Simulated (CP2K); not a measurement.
The system is NbB2.

```
Nb B
1.0
     3.08600    0.00000    0.00000
    -1.54300    2.67255    0.00000
     0.00000    0.00000    3.30600
Nb B
1 2
Direct
  0.00000 0.00000 0.00000
  0.66667 0.33333 0.50000
  0.33333 0.66667 0.50000
```

Base run:

```yaml
Program: CP2K 2026.2
Functional: r2SCAN
Potentials_or_basis: POTENTIAL_UZH Nb GTH-SCAN-q13, B GTH-SCAN-q3; TZVP-MOLOPT-SCAN-GTH basis
Density_cutoff: 9184 eV
k_mesh: 10 × 10 × 8
Occupations: fermi-dirac, width 0.1 eV
Spin: no spin polarisation
```

Its results: band gap on the k mesh none (metal or under the smearing width); pressure 5.9 GPa.

**Question.** The run is repeated on the same cell with these changes: functional from r2SCAN to TASK; ngrids from 4 to 5. What comes out?

**Answer.** Band gap on the k mesh none (metal or under the smearing width); pressure 10.0 GPa.

Caveats: the basis of atomic orbitals isn't converged, which shifts pressures, moduli and gaps; the potentials were made for another functional, which shifts forces and pressure (some runs).

Not every run made on this cell is shown here.

Wall time of the runs with 3 atoms in the input: r2SCAN band structure, 3.8 min; TASK band structure, 4.5 min. They ran on one thread of Arm Neoverse V2. The times give a sense of scale, and aren't a controlled comparison. The hosts were shared with other jobs, which can slow a run.
